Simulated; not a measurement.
Input and command of a plane-wave DFT calculation:

```yaml
crystal:
  lattice:
    - [5.298463967, 0.0, 6.41133e-05]
    - [0.0, 3.2864546673, 0.0]
    - [-0.0034608172, 0.0, 5.6900167803]
  atoms:
    - { symbol: In, position: [0.5002216621, 0.5, 0.1672550744] }
    - { symbol: In, position: [0.0006683705, 0.5, 0.8349019371] }
    - { symbol: In, position: [0.0010043256, 0.0, 0.3316444641] }
    - { symbol: Ga, position: [0.4994946875, 0.0, 0.6662044645] }
    - { symbol: "N", position: [0.1107069786, 0.0, 0.6663170127] }
    - { symbol: "N", position: [0.1226755896, 0.5, 0.1671322914] }
    - { symbol: "N", position: [0.6254135995, 0.5, 0.8406810062] }
    - { symbol: "N", position: [0.6234137865, 0.0, 0.3258647496] }
basis:
  ecutwfc: 500
kpoints:
  mp_grid: { grid: [4, 6, 4] }
hamiltonian:
  xc: r2scan
scf:
  occupations: { method: gaussian, width: 0.1 }
output:
  forces: true
  stress: true
  eigenvalues: true
relax:
  adjacent_minimum: "off"
  f_tol: 0.05
  max_steps: 60
  cell: { stress_tol: 0.5 }
```

```bash
dft run input.yaml --threads 2 --pin off --max-ram 5120MiB --backend cpu --events-out ev --progress --plain --runs-dir out
```

Processor: Oxide Virtual Turin-like Processor (Zen 5), 2 threads, on a host shared with other jobs.

Estimate time, memory and problem size.

About 93 s on 2 threads of Oxide Virtual Turin-like Processor (Zen 5) (shared host), peak memory 0.7 GiB. It solves 44 bands at 40 k points (the mesh reduced by symmetry) with about 2929 plane waves (on the last cell), in 41 SCF iterations over 6 ionic steps.
